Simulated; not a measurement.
Input and command of a calculation (plane waves; scalar-relativistic PAW potentials unless the input names others):

```yaml
crystal:
  lattice:
    - [-1.4239150081, 1.4239150081, 1.4239150081]
    - [1.4239150081, -1.4239150081, 1.4239150081]
    - [1.4239150081, 1.4239150081, -1.4239150081]
  atoms:
    - { symbol: Cr, position: [0.0, 0.0, 0.0] }
basis:
  ecutwfc: 420
kpoints:
  mp_grid: { grid: [20, 20, 20] }
hamiltonian:
  xc: pbe
scf:
  occupations: { method: fixed }
  max_iter: 75
output:
  forces: true
  eigenvalues: true
  stress: true
```

```bash
dft run input.yaml --threads 1 --pin off --max-ram 2560MiB --backend cpu --events-out ev --progress --plain --runs-dir out
```

Abridged log:
```
Basis set: ecut = 420 eV, 225 PW (Γ), exchange–correlation on 36×36×36 points (8 copies of the dense FFT grid, shifted against one another)
Bands: 11, of which v1, the nominal top of the filled ones, is band 7 counted from 1 (6 counted from 0)
Symmetry: 48 space group operations
k-points: 256 of 8000
SCF iter   1: F=—  HF=-3377.575567 eV  |F-HF|=—  |Δ(HF+E_count)|=         —  Δρ=4.98e-3  dr2=2.13e-3  ethr=1.77e-3  ⟨swp⟩=2.9  Hψ=12284  notcnv=0  defer=468
SCF iter   2: F=—  HF=-3377.575580 eV  |F-HF|=—  |Δ(HF+E_count)|=   1.32e-5  Δρ=2.59e-3  dr2=3.31e-4  ethr=1.52e-5  ⟨swp⟩=2.5  Hψ=5851  notcnv=0  defer=511
SCF iter   3: F=—  HF=-3377.575520 eV  |F-HF|=—  |Δ(HF+E_count)|=   6.02e-5  Δρ=1.03e-3  dr2=5.68e-5  ethr=2.36e-6  ⟨swp⟩=2.3  Hψ=4777  notcnv=0  defer=509
SCF iter   4: F=—  HF=-3377.575568 eV  |F-HF|=—  |Δ(HF+E_count)|=   4.82e-5  Δρ=2.35e-4  dr2=2.44e-6  ethr=4.06e-7  ⟨swp⟩=1.0  Hψ=2816  notcnv=0
SCF iter   5: F=-3377.575572 eV  HF=-3377.575572 eV  |F-HF|=4.12e-8  |Δ(HF+E_count)|=   3.36e-6  Δρ=2.51e-5  dr2=2.36e-8  ethr=1.74e-8  ⟨swp⟩=1.2  Hψ=2903  notcnv=0
SCF iter   6: F=-3377.575572 eV  HF=-3377.575572 eV  |F-HF|=9.19e-11  |Δ(HF+E_count)|=   4.22e-8  Δρ=1.65e-6  dr2=1.09e-10  ethr=1.69e-10  ⟨swp⟩=2.9  Hψ=11767  notcnv=0
SCF 1 converged in 6 iterations: F = -3377.575572 eV  dr2 = 1.09e-10
SCF converged after 6 iterations
Free energy (F): -3377.575572 eV
Harris-Foulkes:  -3377.575572 eV  (|F-HF|=9.19e-11)
Internal energy: -3377.575572 eV  (E = F + TS)
E sigma→0 (E₀):  -3377.575572 eV
Fermi energy:    21.868172 eV
--- Forces (eV/Å), atoms counted from 1 ---
  atom   1  Cr     0.00000000     0.00000000     0.00000000
--- Stress (GPa, compression-positive) ---
        4.018796       0.000000       0.000000
        0.000000       4.018796       0.000000
        0.000000       0.000000       4.018796
  P = ⅓ Tr σ = 4.0188 GPa (40.188 kbar)
```

Task: Find the fault.

Result: The fault is fixed occupations on a metal: they fill the same number of bands at every k-point, while the true filling differs from point to point (scf.occupations: {"method": "gaussian", "width": 0.1} → {"method": "fixed"}, the first being the value of the sound run). Setting it back cures it. The log, from which this was withheld above, says: «WARN: a fill by count may have filled part of one level: at k-index 197 the highest filled band, 18.688141 eV, and the lowest empty band, 18.688141 eV, stand 3.553e-15 eV apart, within the solve's uncertainty, 3.162e-4 eV. If they are one level, whatever splits it, however little, can move the result. A smearing (`scf.occupations.method` with a `width`) well over the split that the run's distortions make …» The run converged all the same, with an energy at zero smearing 162 meV/atom above the reference's, pressure 4.02 GPa, largest force 0.000 eV/Å, no gap on the mesh, so convergence alone doesn't show that an input is right. A reference run from the same start on usual settings converged with pressure 0.00 GPa, largest force 0.000 eV/Å, no gap on the mesh.

The run took 2 s on 1 thread of Arm Neoverse V2 (shared host), peak memory 0.29 GiB.